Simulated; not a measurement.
**BN: the effect of functional**

Crystal: BN.

```
N B
1.0
     2.53112    0.00000    0.00000
    -1.26556    2.19201    0.00000
     0.00000    0.00000    6.72302
N B
2 2
Cartesian
  1.2656 0.7307 1.6808
  0.0000 1.4613 5.0423
  1.2656 0.7307 5.0423
  0.0000 1.4613 1.6808
```

The cell isn't the ideal one: volume scaled by 1.04.

Alike in all runs:

* Program: an electronic-structure code
* Task: single point
* Potentials or basis: all-electron LAPW, scalar-relativistic
* Basis error allowed: 0.002 eV/atom
* k mesh: 12 × 12 × 4
* Occupations: fermi-dirac, width 0.05 eV
* Spin: no spin polarisation

| functional | cutoff | gap on the mesh (eV) | pressure (GPa) |
| --- | --- | --- | --- |
| LDA | 470 eV (chosen from the basis error) | 4.05 | -11.7 |
| PBEsol | 468 eV (chosen from the basis error) | 4.14 | -7.0 |
| r2SCAN | 467 eV (chosen from the basis error) | ? | ? |

Question: What does the run with functional r2SCAN give?

Answer: gap on the mesh 4.79 eV; pressure -8.1 GPa.

Caveats: this functional lacks dispersion, which binds the layers, so the pressure and a relaxed spacing across them are unreliable (some runs).

A k mesh can miss the band edges.

Wall-clock times with 4 atoms in the input: PBEsol single point, 8.4 s on 2 threads of Arm Neoverse V1; LDA single point, 9.2 s on 2 threads of Arm Neoverse V2; r2SCAN single point, 10 s on 2 threads of Arm Neoverse V2. Each time covers all that its run computed. The hosts were shared with other jobs. The program was a development build.
